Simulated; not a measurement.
**Random displacements in ZnO**

The calculation used DFT r2SCAN, scalar-relativistic, plane waves, PAW. Settings: plane waves to 500 eV, k-mesh 12×12×6 (Γ-centred), Gaussian smearing 0.05 eV. No spin polarisation. Energies are free energies at this smearing, counted from the undisturbed cell; pressure is positive in compression.

Reference structure (as given, not relaxed at this level):

```
Zn O
1.0
     3.24940    0.00000    0.00000
    -1.62470    2.81406    0.00000
     0.00000    0.00000    5.20380
Zn O
2 2
Direct
  0.33333 0.66667 0.00000
  0.66667 0.33333 0.50000
  0.33333 0.66667 0.38210
  0.66667 0.33333 0.88210
```

After a displacement of all atoms with no net shift, the run gives ΔE = 184.5 meV/atom; stress (xx, yy, zz, yz, xz, xy; compression positive) (19.06, -3.83, 4.31, -1.50, 4.56, -11.08) GPa; gap on the mesh 1.20 eV.

```csv
atom,Fx (eV/Å),Fy,Fz
Zn1,-1.599,0.860,0.438
Zn2,3.583,-1.887,0.762
O3,-3.424,2.072,-2.029
O4,1.440,-1.045,0.828
```

Problem. Which displacements (Å, in the unstrained cell) and strain were applied?

Solution.
| atom | ux | uy | uz |
| --- | --- | --- | --- |
| Zn1 | 0.17 | -0.04 | 0.01 |
| Zn2 | -0.19 | 0.12 | 0.01 |
| O3 | -0.03 | -0.17 | 0.05 |
| O4 | 0.04 | 0.09 | -0.07 |
The cell is not strained.

Cost: 1 run of about 2.7 core-minutes, on Intel Xeon Processor @ 2.50GHz (Skylake/Cascade Lake) (shared hosts).